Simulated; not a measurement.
Structure relaxation of CaCd2P2

All numbers below come from DFT PBE, scalar-relativistic, plane waves, PAW. Cutoff 420 eV, Γ-centred k mesh, Gaussian smearing, no spin polarisation in the final step.

The start is a database structure of CaCd2P2, space group P-3m1 (No. 164).

```
CELL_PARAMETERS angstrom
4.27700 0.00000 0.00000
-2.13850 3.70399 0.00000
0.00000 0.00000 7.03100
ATOMIC_POSITIONS crystal
Ca 0.00000 0.00000 0.00000
Cd 0.33333 0.66667 0.63690
Cd 0.66667 0.33333 0.36310
P 0.33333 0.66667 0.24050
P 0.66667 0.33333 0.75950
```

Steps on the 6×6×4 mesh (5 atoms). 4 of 5 steps are shown, and the free energy counts from the last. Trial steps that were taken back and renewals of the plane-wave basis can be among the rows.

```
step  ΔF (meV/atom) V (Å³/atom) P (GPa) largest force component (eV/Å)
   1            2.5        22.28     1.43                           0.128
   2            1.1        22.94    -0.60                           0.084
   3            0.1        22.76    -0.03                           0.016
   5            0.0        22.73     0.03                           0.007
```

A final relaxation ran on a 6×6×4 mesh. The relaxed crystal, P-3m1 (No. 164):

```
Ca Cd P
1.0
     4.31161    0.00000    0.00000
    -2.15581    3.73397    0.00000
     0.00000    0.00000    7.06075
Ca Cd P
1 2 2
Direct
  0.00000 0.00000 0.00000
  0.33333 0.66667 0.63912
  0.66667 0.33333 0.36088
  0.33333 0.66667 0.23923
  0.66667 0.33333 0.76077
```

| Item | Value |
| --- | --- |
| Volume per atom | 22.73 Å³ |
| Density | 4.77 g/cm³ |
| Energy over the elements | -0.594 eV/atom |
| Gap on the 6×6×4 mesh | 0.82 eV |

Formation energies are uncorrected and refer to the elements' standard structures at the same level.

The final run used a 6×6×4 mesh on its 5-atom cell and 0.02 eV smearing.

Symmetry constrained the relaxation, so the result can be a saddle point.

Cost: 2 runs of about 0.51 core-minutes in all, on Intel Xeon Platinum 8488C (Sapphire Rapids) (shared hosts).